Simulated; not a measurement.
# BaF2 with Na replacing Ba: do the settings matter for the field gradients?

Cell: a supercell of BaF2 (fluorite type, Fm-3m) built from a computed structure from the Materials Project (it need not be an observed phase), with all atoms left at the host's positions.

Space group Fm-3m (No. 225); a = 12.4515 Å.

| site | Wyckoff | site symmetry | x | y | z |
| --- | --- | --- | --- | --- | --- |
| Na | 4a | m-3m | 0.0000 | 0.0000 | 0.0000 |
| Ba2 | 24d | m.mm | 0.2500 | 0.2500 | 0.0000 |
| Ba8 | 4b | m-3m | 0.5000 | 0.5000 | 0.5000 |
| F9 | 32f | .3m | 0.1250 | 0.1250 | 0.1250 |
| F12 | 32f | .3m | 0.6250 | 0.3750 | 0.3750 |

One atom of each set is listed; the run and its k-mesh use a cell of 24 atoms with edges of 8.80, 8.80, 8.80 Å.

Reference run. The numbers come from a DFT calculation (PBE, plane waves and PAW, scalar-relativistic, collinear spin, 420 eV cutoff, Γ-centred 3×3×3 k-points, Fermi–Dirac smearing 0.01 eV). Start moments as typed (μB): 1 on each Na, none on the rest.

Q: The input is changed as follows: `kpoints.mp_grid.grid`: [3, 3, 3] → [4, 4, 4]; `hamiltonian.dispersion`: not typed → d3bj. What happens to V_zz (10²¹ V/m²) and η?

A: 

| site | V_zz reference | η reference | V_zz changed | η changed |
| --- | --- | --- | --- | --- |
| Na | 0.00 | – | 0.00 | – |
| Ba2 | 1.25 | 0.44 | 1.15 | 0.54 |
| F9 | 0.38 | 0.00 | 0.45 | 0.00 |
| F12 | -0.075 | 0.00 | -0.053 | 0.00 |

The largest change of V_zz is on Ba2, from 1.25 to 1.15. Other sites without a gradient aren't listed. The dispersion term itself leaves the density as it is. SCF iterations: 17 and 17.

On the reference run: The defect repeats with the cell of 24 atoms, so it feels its images: sites between two images don't show the values beside a lone defect, and zeros or small values of η there can come from the images' arrangement. The defect cell has no gap above 0.1 eV on its mesh, so the values can hang on the smearing and the k-mesh. Without spin–orbit coupling (the program notes it for Ba) the gradients can shift by some per cent, and by up to a factor of two, as the program warns. The run lost most of its start moments on Na; a state with other moments may lie lower. The neighbours have not yet relaxed around the defect (largest force 0.012 eV/Å), so a real crystal will differ.

Of two timed runs behind this (inputs of 24 atoms), the shorter needed 42 s of wall time and the longer 71 s, on one thread of Intel Xeon 6975P-C (Granite Rapids). Launch command: `dft run input.yaml --threads 1 --pin off --max-ram 3072MiB --backend cpu --events-out ev --progress --plain --runs-dir out`. The machines were shared with other jobs. The program was a development build.
